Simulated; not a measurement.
## Work and stress of cleavage in HfSi

Computed with DFT PBEsol, scalar-relativistic, plane waves, PAW. The runs took a 420 eV cutoff, a Γ-centred 10×8×3 mesh and Gaussian smearing (0.15 eV). Spin–orbit coupling is left out, which can shift energies with elements as heavy as these. No spin polarisation. Energies are free energies at this smearing, counted from the undisturbed cell; pressure is positive in compression.

Reference structure (relaxed at this level; it needn't be the usual structure):

```
Hf Si
1.0
     0.00000   -3.75964    0.00000
     0.00000    0.00000   -5.20174
    13.64362    0.00000    0.00000
Hf Si
8 8
Direct
  0.75000 0.87351 0.71280
  0.75000 0.87351 0.21280
  0.25000 0.37351 0.78720
  0.25000 0.37351 0.28720
  0.75000 0.62649 0.96280
  0.75000 0.62649 0.46280
  0.25000 0.12649 0.03720
  0.25000 0.12649 0.53720
  0.75000 0.35980 0.64653
  0.75000 0.35980 0.14653
  0.25000 0.85980 0.85347
  0.25000 0.85980 0.35347
  0.75000 0.14020 0.89653
  0.75000 0.14020 0.39653
  0.25000 0.64020 0.10347
  0.25000 0.64020 0.60347
```

The cut lies on the cell's a–b face, a (1 0 0) plane (indices in the standard cell, whose axes needn't be the Cartesian ones shown) of area 19.56 Å², between layers 1.02 Å apart. Vector c is lengthened by d along the normal with the atoms' Cartesian places fixed: one unrelaxed cut a cell. The traction is positive where the two halves pull on each other.

```
d (Å) energy (J/m²) traction (GPa)
-0.30           0.76           -57.2
-0.15           0.17           -23.6
 0.00           0.00             0.0
 0.25           0.31            22.2
 0.50           1.00            30.8
 0.75           1.79            31.9
 1.00           2.56            29.2
 1.50           3.79            19.5
 2.00           4.53            11.1
 3.00           5.29             5.2
 4.50           5.79             1.9
 6.00           5.95             0.4
```

Question: What are the work of separation and the cleavage stress, and do they fit the universal binding curve?

Answer: The energy levels off near W ≈ 5.95 J/m² (the traction is down to 0.4 GPa), the energy of the two unrelaxed faces, 2.97 J/m² each on average. The largest sampled traction is 31.9 GPa at d = 0.75 Å, and a parabola through it and its two neighbours peaks at σ_max ≈ 31.9 GPa, d ≈ 0.70 Å. The curve E = W[1 − (1 + d/ℓ)exp(−d/ℓ)] peaks in traction at d = ℓ with σ_max = W/(eℓ); with 1 J/m² per Å = 10 GPa this W and σ_max give ℓ = 0.69 Å. A parabola through that curve at the same three d peaks at 0.71 Å, against 0.70 Å here, a fair fit. Real crystals break at far lower stress, because cracks concentrate it, and on the plane of lowest W, which needn't be this one.

The cut is rigid; relaxing the faces lowers these energies and usually the stresses.

In a metal these slopes depend on the k mesh and the smearing.

Cost: 12 runs of about 18 core-minutes in all, on AMD EPYC 9R45 (Zen 5) (shared hosts).